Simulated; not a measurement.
The system is CuO.

```xyz
4
Lattice="2.3446 -1.7134 0.0000 2.3446 1.7134 0.0000 -0.8605 0.0000 5.0594" Properties=species:S:1:pos:R:3 pbc="T T T"
Cu    1.1723    0.8457    0.0000
Cu    0.7420   -0.8457    2.5297
O     2.0724   -0.2841    1.2836
O     1.6421    0.2841    3.8133
```

Base run:

```yaml
Program: an electronic-structure code
Functional: LDA
Potentials_or_basis: built-in PAW
Cutoff: 420 eV
Density_cutoff: 1680 eV
k_mesh: 10 × 10 × 5
Occupations: fermi-dirac, width 0.05 eV
Spin: no spin polarisation
Hubbard_terms: Cu d U = 4.5 eV
```

Its results: band gap on the k mesh none (metal or under the smearing width); pressure -7.4 GPa; largest force 0.773 eV/Å.

**Question.** The run is repeated on the same cell with these changes: functional from LDA to r2SCAN; cutoff from 420 eV to 500 eV; density cutoff from 1680 eV to 2000 eV. What comes out?

**Answer.** Band gap on the k mesh none (metal or under the smearing width); pressure 0.6 GPa; largest force 0.796 eV/Å.

Caveats: the run has no spin polarisation; U without spin polarisation on a metal has little footing; the PAW data sets come from PBE, with cores solved anew for the run's functional, which leaves a small shift of forces and pressure.

Not every run made on this cell is shown here.

Wall times with 4 atoms in the input: LDA+U band structure, 22 s; r2SCAN+U band structure, 40 s. They ran on 2 threads of Arm Neoverse V1. Launch command: `dft run input.yaml --threads 2 --pin off --max-ram 5632MiB --backend cpu --events-out ev --progress --plain --runs-dir out`. Each time covers all that its run computed. The hosts were shared, so the times are rough. The program was a development build.
